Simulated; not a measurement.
# Structure search for SnO2

Computed with DFT PBE, scalar-relativistic, plane waves, PAW. Settings: cutoff 420 eV, Γ-centred meshes spaced at most about 0.3 Å⁻¹, and about 0.25 Å⁻¹ or finer for metals (2π included), Gaussian smearing. No spin polarisation.

Formation energies are uncorrected and refer to the elements' standard structures at the same level (O₂ as a molecule). The references include grey tin.

Temperature and zero-point effects are left out. The comparison covers the computed candidates alone. No dispersion correction is applied, so the spacing and binding between layers, chains or molecules are poorly described (R-3m, P-3m1, P4/mmm at 20.7 Å³/atom, F-43m), and this can change margins and order among such cells. Kohn–Sham gaps at this level usually fall short of measured ones. The zero gap of Fm-3m, P4_2/mmc, P4/mmm at 12.1 Å³/atom, F-43m may come from the functional, which often closes small gaps.

Invented guesses and database cells were relaxed alike, and ends that match in structure were merged. ΔE counts from the first row. Coordination counts O atoms around Sn (those within 1.25 times the shortest such distance or 1.15 times the sum of covalent radii, 1.27 where that leaves under three; the shortest distance is added where it exceeds 1.18 times the sum of covalent radii; a slash parts the counts of unlike sites). The ends were matched against large subsets of the Crystallography Open Database and the Materials Project, so a missing match doesn't prove that a structure is unreported.

```csv
#,reached from,type and space group,atoms,Å³/atom,coordination,ΔE (meV/atom),gap on mesh (eV),in databases,checks
1,a cell as deposited in COD,"rutile, P4_2/mnm (No. 136)",6,12.6,Sn 6,0,0.68,COD,-
2,a Materials Project cell,Pbcn (No. 60),12,12.3,Sn 6,18,1.00,Materials Project,-
3,a Materials Project cell,"anatase, I4_1/amd (No. 141)",6,14.2,Sn 6,57,1.32,Materials Project,-
4,a Materials Project cell,Pa-3 (No. 205),12,11.5,Sn 6,102,0.59,Materials Project,-
5,"V2H type (C2/m), changed on relaxing","cadmium chloride, R-3m (No. 166)",3,14.9,Sn 6,149,2.03,matches a Materials Project cell,-
6,random cell,"cadmium iodide, P-3m1 (No. 164)",3,16.5,Sn 6,153,2.30,no match,no imaginary mode on a 3×3×1 q mesh
7,a Materials Project cell,"fluorite, Fm-3m (No. 225)",3,11.3,Sn 8,252,0.00,Materials Project,no imaginary mode at Γ (other wave vectors untested)
8,quartz type (P3_221),P3_221 (No. 154),9,18.4,Sn 4,307,1.90,no match,-
9,"4-connected net, bridging atoms on its edges, bridges bent",I-43m (No. 217),18,28.9,Sn 4,343,2.35,no match,-
10,"4-connected net, bridging atoms on its edges, bridges bent",Im-3m (No. 229),18,33.9,Sn 4,395,1.78,no match,-
11,"4-connected net, bridging atoms on its edges, bridges bent, changed on relaxing",P6_3/mmc (No. 194),12,29.5,Sn 4,429,1.42,no match,-
12,ordered vacancies on the anion sites of rhenium trioxide,P4_2/mmc (No. 131),6,20.4,Sn 4,901,0.00,no match,-
13,random cell,P4/mmm (No. 123),3,12.1,Sn 8,926,0.00,no match,-
14,random cell,P4/mmm (No. 123),3,20.7,Sn 8 from 2.6 Å,1315,0.65,no match,-
15,random cell,F-43m (No. 216),6,20.4,Sn 4/12 from 3.2 Å,1750,0.00,no match,-
16,cubic Laves (C15) type (Fd-3m),Fd-3m (No. 227),6,12.9,Sn 12 from 2.8 Å,2307,0.00,no match,-
```

The lowest: Space group P4_2/mnm (No. 136), tetragonal, a = 4.827 Å, c = 3.238 Å. Sn has 6 O at 2.09 Å; around O lie 3 Sn at 2.09 Å. Its energy over the elements is −1.612 eV/atom. It is a structure that the Crystallography Open Database (COD) lists.

```cif
data_structure
_symmetry_space_group_name_H-M 'P4_2/mnm'
_symmetry_Int_Tables_number 136
_cell_length_a 4.8274
_cell_length_b 4.8274
_cell_length_c 3.2383
_cell_angle_alpha 90.000
_cell_angle_beta 90.000
_cell_angle_gamma 90.000
_cell_volume 75.46
loop_
_atom_site_label
_atom_site_type_symbol
_atom_site_symmetry_multiplicity
_atom_site_Wyckoff_symbol
_atom_site_fract_x
_atom_site_fract_y
_atom_site_fract_z
_atom_site_occupancy
Sn1 Sn 2 a 0.00000 0.00000 0.00000 1
O1 O 4 g 0.80658 0.80658 0.50000 1
```

The second: Space group Pbcn (No. 60), orthorhombic, a = 4.790 Å, b = 5.824 Å, c = 5.306 Å. Sn is surrounded by 6 O at 2.06–2.14 Å; O is surrounded by 3 Sn at 2.06–2.14 Å. Counting O atoms around Sn, the first and the second both have Sn 6. Shaken at random and relaxed again, row 1 came back. Shaken at random and relaxed again, row 3 came back. Shaken at random and relaxed again, row 6 came back. Cells without such a test can be saddle points. Some structure types and database cells were kept out of the candidates from the start, so a known form may be missing.
